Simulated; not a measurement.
**Frozen normal mode in BAsO₄**

Theory: DFT PBE, scalar-relativistic, plane waves, PAW. Settings: plane waves to 420 eV, k-mesh 8×8×8 (Γ-centred), Gaussian smearing 0.05 eV. No spin polarisation. Energies are free energies at this smearing, counted from the undisturbed cell; pressure is positive in compression.

The undisturbed cell (relaxed at this level; it needn't be the usual structure):

```
B As O
1.0
    -2.28859    2.28859    3.43120
     2.28859   -2.28859    3.43120
     2.28859    2.28859   -3.43120
B As O
1 1 4
Direct
  0.75000 0.25000 0.50000
  0.00000 0.00000 0.00000
  0.40918 0.28696 0.43017
  0.71304 0.14320 0.12222
  0.85680 0.97902 0.56983
  0.02098 0.59082 0.87778
```

A zone-centre mode of this cell is frozen in: each atom moves by x times its row below, so x is the largest displacement.
```
atom ux uy uz
  B1  -0.086  -0.066   0.000
 As2   0.178  -0.054   0.000
  O3   0.087   0.602  -0.793
  O4  -0.475  -0.454  -0.683
  O5   0.087   0.602   0.793
  O6  -0.475  -0.454   0.683
```

```tsv
x (Å)	ΔE (meV/cell)
-0.1200	69.3
-0.0600	17.0
0.0000	0.0
0.0300	4.2
0.0900	38.6
0.1050	52.8
```

(1) Predict the pressure (GPa) at each point.

## Answers

(1)
```tsv
x (Å)	pressure (GPa)
-0.1200	-0.8
-0.0600	-0.2
0.0000	0.0
0.0300	0.0
0.0900	-0.5
0.1050	-0.6
```

Cost: 6 runs of about 5.2 core-minutes in all, on Arm Neoverse V1 (shared hosts).